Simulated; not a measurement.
Predict the output of the script below (unnamed code through its Python package).

Input file `lase.xyz`:
```text
2
Lattice="0.0 3.03 3.03 3.03 0.0 3.03 3.03 3.03 0.0" Properties=species:S:1:pos:R:3 pbc="T T T"
La    0.00000000    0.00000000    0.00000000
Se    3.03000000    3.03000000    3.03000000
```

Script `lase.py`:
```python
import warnings

import dft as az


def main() -> None:
    warnings.simplefilter("ignore", az.DeckWarning)

    xtal = az.Crystal.from_extxyz("lase.xyz")

    model = xtal.calculation().kpoints(7, center="gamma").functional("PBE").pseudopotentials("paw").band_table()

    rows = []
    for value in [0.3, 0.2, 0.1, 0.05]:
        rep = model.occupations("gaussian", width=value).run(threads=1, backend="cpu").report
        rows.append((value, rep["free_energy_ev"] / len(rep["lattice"]["sites"]), rep["n_iterations"], rep["gap_by_band_count_ev"], rep["n_kpoints"]))

    print("  width (eV)   F/atom (eV)    iterations  gap by band count (eV)      k-points")
    for row in rows:
        print(f"{str(row[0]):>12s}  {row[1]:12.5f}  {row[2]:12d}  {row[3]:22.3f}  {row[4]:12d}")

    for row in rows[:-1]:
        shift = 1000 * (row[1] - rows[-1][1])
        print(f"{row[0]}: {shift:+.2f} meV/atom" + ("  (within 5 meV)" if abs(shift) < 5 else ""))


if __name__ == "__main__":
    main()
```

Output of `python lase.py`:
```text
  width (eV)   F/atom (eV)    iterations  gap by band count (eV)      k-points
         0.3   -5861.58725             6                  -2.564            20
         0.2   -5861.57865             6                  -2.558            20
         0.1   -5861.57275             6                  -2.554            20
        0.05   -5861.57065             6                  -2.553            20
0.3: -16.60 meV/atom
0.2: -8.00 meV/atom
0.1: -2.10 meV/atom  (within 5 meV)
```

Going from 0.05 to 0.3 eV changes F by -16.6 meV an atom. 

Caveats:
- For a metal this k-point mesh is coarse: on a finer one energies can move by several to tens of meV an atom and pressures by half a GPa or more, differences at one mesh by less.
- The free energy holds a sizeable smearing term, which stands for no physical temperature.
- A gap by band count of zero or less means overlapping bands, a metal, and at an odd count of electrons it is no gap at all.
- The narrowest width needs the finest mesh, so the last row is no converged reference.
- The starting cell is as deposited in a crystallographic database; the results hold for this polymorph, which needn't be the stable one.
- Gaps and levels are Kohn-Sham values on a finite set of k-points, without spin-orbit coupling.

(Lines on the test bed's own set-up are left out of the output.)

Time and hardware: 5 timed runs behind this (inputs of 2 atoms) took 1.4 to 7.9 s of wall time each (median 1.6 s), on one thread (processor not recorded). The program was a development build.
